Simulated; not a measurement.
# PrSi: competing structures

Level of theory: DFT PBE, scalar-relativistic, plane waves, PAW, and for the lanthanide a 4f-in-core norm-conserving potential. Settings: cutoff 660 eV, Γ-centred meshes spaced at most about 0.3 Å⁻¹, and about 0.25 Å⁻¹ or finer for metals (2π included), Gaussian smearing. No spin polarisation.

Formation energies are uncorrected and refer to the elements' standard structures at the same level.

All energies are static (0 K, no zero-point motion). The comparison covers the computed candidates alone.

Invented guesses and database cells were relaxed alike, and ends that match in structure were merged. ΔE counts from the first row. Coordination counts Si atoms around Pr (those within 1.25 times the shortest such distance or 1.15 times the sum of covalent radii, 1.27 where that leaves under three). The ends were matched against large subsets of the Crystallography Open Database and the Materials Project, so a missing match doesn't prove that a structure is unreported.

| # | reached from | type and space group | atoms | Å³/atom | coordination | ΔE (meV/atom) | gap on mesh (eV) | in databases |
| --- | --- | --- | --- | --- | --- | --- | --- | --- |
| 1 | a Materials Project cell | FeB, Pnma (No. 62) | 8 | 24.7 | Pr 7 | 0 | 0.00 | Materials Project |
| 2 | LuSb type (Fm-3m) | rock salt, Fm-3m (No. 225) | 2 | 28.0 | Pr 6 | 331 | 0.00 | no match |
| 3 | ZrPd type (Pm-3m) | caesium chloride, Pm-3m (No. 221) | 2 | 25.0 | Pr 8 | 407 | 0.00 | no match |
| 4 | CrRh type (P-6m2) | tungsten carbide, P-6m2 (No. 187) | 2 | 27.8 | Pr 6 | 573 | 0.00 | no match |
| 5 | random cell | P6/mmm (No. 191) | 2 | 28.1 | Pr 2 | 1401 | 0.00 | no match |

The lowest: Space group Pnma (No. 62), orthorhombic, a = 8.325 Å, b = 3.967 Å, c = 5.973 Å. Pr is surrounded by 7 Si at 3.10–3.27 Å; Si is surrounded by 2 Si at 2.52 Å and 7 Pr at 3.10–3.27 Å. Its energy over the elements is −0.74 eV/atom. It lies below the elements, which doesn't yet make it stable against other compounds or structures. Materials Project cells can be hypothetical, and an observed structure of this formula, if there is one, may be missing.

```xyz
8
Lattice="8.3249 0.0000 0.0000 0.0000 3.9668 0.0000 0.0000 0.0000 5.9729" Properties=species:S:1:pos:R:3 pbc="T T T"
Pr    5.6557    0.9917    2.3059
Pr    2.6692    2.9751    3.6670
Pr    6.8316    2.9751    5.2924
Pr    1.4933    0.9917    0.6805
Si    4.4522    0.9917    5.2549
Si    3.8727    2.9751    0.7180
Si    8.0352    2.9751    2.2684
Si    0.2897    0.9917    3.7045
```

The second: Space group Fm-3m (No. 225), cubic, a = 6.073 Å. Around Pr lie 6 Si at 3.04 Å; Si is surrounded by 6 Pr at 3.04 Å. Counting Si atoms around Pr, the first has Pr 7 and the second has Pr 6. The first holds Si–Si chains (shortest 2.52 Å); in the second the shortest Si–Si distance is 4.29 Å. Cells relaxed within their symmetry can be saddle points.

```cif
data_structure
_symmetry_space_group_name_H-M 'Fm-3m'
_symmetry_Int_Tables_number 225
_cell_length_a 6.0730
_cell_length_b 6.0730
_cell_length_c 6.0730
_cell_angle_alpha 90.000
_cell_angle_beta 90.000
_cell_angle_gamma 90.000
_cell_volume 223.98
loop_
_atom_site_label
_atom_site_type_symbol
_atom_site_symmetry_multiplicity
_atom_site_Wyckoff_symbol
_atom_site_fract_x
_atom_site_fract_y
_atom_site_fract_z
_atom_site_occupancy
Pr1 Pr 4 b 0.50000 0.00000 0.00000 1
Si1 Si 4 a 0.00000 0.00000 0.00000 1
```

Some structure types and database cells were kept out of the candidates from the start, so a known form may be missing.

The lanthanide is trivalent by construction, without f bands, f moments or other valences. The reference runs of the other elements, and any phases without the lanthanide, used 420 eV, which shifts energies against them by under 10 meV/atom. The lanthanide's reference is the lowest of its hcp, dhcp and fcc cells.
